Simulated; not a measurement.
Relaxed bulk Ta$_{2}$C:

```cif
data_structure
_symmetry_space_group_name_H-M 'P-3m1'
_symmetry_Int_Tables_number 164
_cell_length_a 3.1102
_cell_length_b 3.1102
_cell_length_c 4.9423
_cell_angle_alpha 90.000
_cell_angle_beta 90.000
_cell_angle_gamma 120.000
_cell_volume 41.40
loop_
_atom_site_label
_atom_site_type_symbol
_atom_site_symmetry_multiplicity
_atom_site_Wyckoff_symbol
_atom_site_fract_x
_atom_site_fract_y
_atom_site_fract_z
_atom_site_occupancy
Ta1 Ta 2 d 0.33333 0.66667 0.25356 1
C1 C 1 a 0.00000 0.00000 0.00000 1
```

Miller indices refer to the conventional cell of P-3m1 (No. 164), a = 3.110 Å, b = 3.110 Å, c = 4.942 Å, α = 90.00°, β = 90.00°, γ = 120.00°.

The (001) slab of 9 planes, 12.4 Å thick with 15 Å of vacuum as cut; outer planes Ta (top) and Ta (bottom).

Level of theory: DFT r2SCAN, scalar-relativistic, plane waves, PAW. Plane waves to 500 eV, a k mesh through Γ of 12×12×1 on the computed 9-atom cell and Gaussian smearing (0.10 eV); no spin polarisation. A dipole correction removes the field between periodic images along c.

The work function read from the bulk's Fermi level differs by 0.16 eV, so the slab's middle doesn't match the bulk reference (too thin, or relaxed to another structure or magnetic state).

Results for the relaxed slab:

- Surface energy (mean of both faces): 3.12 J/m²
- Work function: 4.96 eV

Relaxation lowers the energy by 0.030 J/m² a face; the largest move is 0.025 Å.

| plane (bottom to top) | atoms | spacing to next, bulk (Å) | relaxed (Å) | change (%) |
| --- | --- | --- | --- | --- |
| 1 | Ta | 1.253 | 1.218 | -2.8 |
| 2 | C | 1.253 | 1.243 | -0.8 |
| 3 | Ta | 2.436 | 2.464 | +1.1 |
| 4 | Ta | 1.253 | 1.246 | -0.6 |
| 5 | C | 1.253 | 1.246 | -0.6 |
| 6 | Ta | 2.436 | 2.464 | +1.1 |
| 7 | Ta | 1.253 | 1.243 | -0.8 |
| 8 | C | 1.253 | 1.218 | -2.8 |
| 9 | Ta |  |  |  |

Spin-orbit coupling is left out, which matters for the bands of heavy elements.

Wall time of the runs, where recorded: r2SCAN single point (2 runs, 3 to 9 atoms), 11 to 14 s each on 1 to 2 threads; r2SCAN relaxation (9 atoms), 61 s on 2 threads; r2SCAN cell relaxation (3 atoms), 2.2 min on one thread. They ran on Arm Neoverse V1 or Intel Xeon 6975P-C (Granite Rapids). Launch command of the longest: `dft run input.yaml --threads 1 --pin off --max-ram 2560MiB --backend cpu --events-out ev --progress --plain --runs-dir out`. The times give a sense of scale, and aren't a controlled comparison. The hosts were shared with other jobs. The program was a development build.
